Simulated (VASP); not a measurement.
# HfB: single point with PBE

HfB:

```
CELL_PARAMETERS angstrom
0.00000 2.41688 2.41688
2.41688 0.00000 2.41688
2.41688 2.41688 0.00000
ATOMIC_POSITIONS crystal
Hf 0.49951 0.50148 0.50049
B 0.00815 0.97559 0.99185
```

The cell isn't the ideal one: mode 4 frozen in at -0.079 Å and mode 6 at -0.039 Å (largest displacements).

```json
{
 "Program": "VASP 6.6.1",
 "Task": "single point",
 "Functional": "PBE",
 "Potentials or basis": "VASP PAW PBE potentials, release 64 (Hf_pv, B)",
 "Cutoff": "520 eV",
 "k mesh": "16 × 16 × 16",
 "Occupations": "gaussian, width 0.15 eV",
 "Spin": "no spin polarisation"
}
```

The pressure is 0.6 GPa and the largest force is 0.738 eV/Å. The band gap on the k mesh is none (metal or under the smearing width).

Forces in eV/Å, atoms in the order of the input:
```
Hf  -0.665  0.000 -0.321
B    0.665  0.000  0.321
```

Stress tensor (GPa, compression positive):
```
 1.50  0.00 -0.24
 0.00 -0.02  0.00
-0.24  0.00  0.36
```

Levels at points of the mesh, in eV from the Fermi level:
```csv
k point,band 3,band 4,band 5,band 6,band 7,band 8,band 9,band 10,band 11,band 12
"(0.00, 0.00, 0.00)",-29.03,-9.13,1.89,1.90,2.04,3.01,3.47,3.73,3.97,4.30
"(0.50, 0.00, 0.00)",-29.08,-4.64,-4.47,-1.14,-1.12,5.62,5.64,6.45,7.62,12.02
"(0.00, 0.50, 0.00)",-29.08,-4.73,-4.38,-1.16,-1.15,5.63,5.65,6.47,7.67,12.21
"(0.50, 0.50, 0.00)",-29.19,-6.37,-1.25,-0.86,1.91,2.02,5.42,6.76,6.76,7.69
"(0.00, 0.50, 0.50)",-29.19,-6.37,-1.25,-0.81,1.93,1.95,5.40,6.76,6.76,7.63
"(0.50, 0.00, 0.50)",-29.19,-6.37,-1.26,-0.88,1.89,2.05,5.42,6.76,6.76,7.70
```

Run time: 5.3 min on 1 thread of Intel(R) Xeon(R) Platinum 8488C (Sapphire Rapids), on a shared host, peak memory 0.53 GiB.

Spin-orbit coupling is left out, which matters for the levels of Hf.
